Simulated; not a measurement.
The system is YN.

```
Y N
1.0
     0.00000    2.43850    2.43850
     2.43850    0.00000    2.43850
     2.43850    2.43850    0.00000
Y N
1 1
Direct
  0.00000 0.00000 0.00000
  0.50000 0.50000 0.50000
```

Program: an electronic-structure code. Alike in all runs: task band structure; cell as given; basis error allowed 0.001 eV/atom.

Question: Order these runs on this cell by their pressure, lowest first.
A. level r2SCAN; potentials or basis all-electron LAPW, scalar-relativistic; spin off; k mesh 9 × 9 × 9; cutoff (eV) 246; smearing fermi-dirac 0.05 eV
B. level LDA; potentials or basis all-electron LAPW, scalar-relativistic; spin off; k mesh 9 × 9 × 9; cutoff (eV) 245; smearing fermi-dirac 0.05 eV
C. level PBE+D3(BJ)+ATM; potentials or basis all-electron LAPW, relativistic spinors; spin non-collinear, ferromagnetic start, SOC; k mesh 7 × 7 × 7; cutoff (eV) 249; smearing cold 0.025 eV
D. level PBEsol; potentials or basis all-electron LAPW, scalar-relativistic; spin off; k mesh 9 × 9 × 9; cutoff (eV) 246; smearing fermi-dirac 0.05 eV

Answer: B (-5.9 GPa), D (-2.1 GPa), C (-0.2 GPa), A (2.0 GPa).

Not every run made on this cell is shown here.

Run times: 4 timed runs behind this (inputs of 2 atoms) needed 11 to 44 s of wall time each, on one thread of AMD EPYC 7R43 (Zen 3) or AMD EPYC 9R45 (Zen 5). Of these: PBEsol band structure, 11 s; LDA band structure, 12 s; r2SCAN band structure, 13 s. This isn't a like-for-like benchmark. The hosts were shared, so the times are rough. The program was a development build.
